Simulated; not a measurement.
# MnI2 at several levels of theory

One geometry, relaxed with PBE+D3(BJ), and single points on it; plane waves with PAW potentials, scalar-relativistic unless the row names spin-orbit coupling. Collinear spin, ending at 5.0 μB a primitive cell. Meshes are on the primitive cell of 3 atoms. Gaps are the least over mesh and band path; pressure is positive in compression. Smearing is Gaussian, 0.02 eV. Rows that don't name D3 lack it, which shows in their pressure.

Space group P-3m1 (No. 164). a = 4.074 Å, b = 4.074 Å, c = 6.729 Å, α = 90.00°, β = 90.00°, γ = 120.00°
```
atom site symmetry x y z
  Mn    1a      -3m.  0.0000  0.0000  0.0000
   I    2d       3m.  0.3333  0.6667  0.2464
```

| level | cutoff (eV) | k mesh | gap (eV) | pressure (GPa) | largest moment (μB) | rough cost with bands (core-min) |
| --- | --- | --- | --- | --- | --- | --- |
| PBE+D3(BJ) | 420 | 9×9×4 | 0.93 | 0.0 | 4.43 | 1 |

Problem. What do r2SCAN, LDA give on the same cell?

Solution.
```csv
level,cutoff (eV),k mesh,gap (eV),pressure (GPa),largest moment (μB),rough cost with bands (core-min)
r2SCAN,500,9×9×4,1.88,1.9,4.54,2.4
LDA,420,9×9×4,0.65,-2.1,4.38,1.1
```

The state reached may not be the lowest one. Spin-orbit coupling is left out except in a row that names it, which matters for the bands of heavy elements. The cell holds one magnetic atom, so it can only be ferromagnetic; an antiferromagnetic order may lie lower.

Hardware used for the timed runs behind this: one thread of Arm Neoverse V2. The hosts were shared, and the program was a development build.
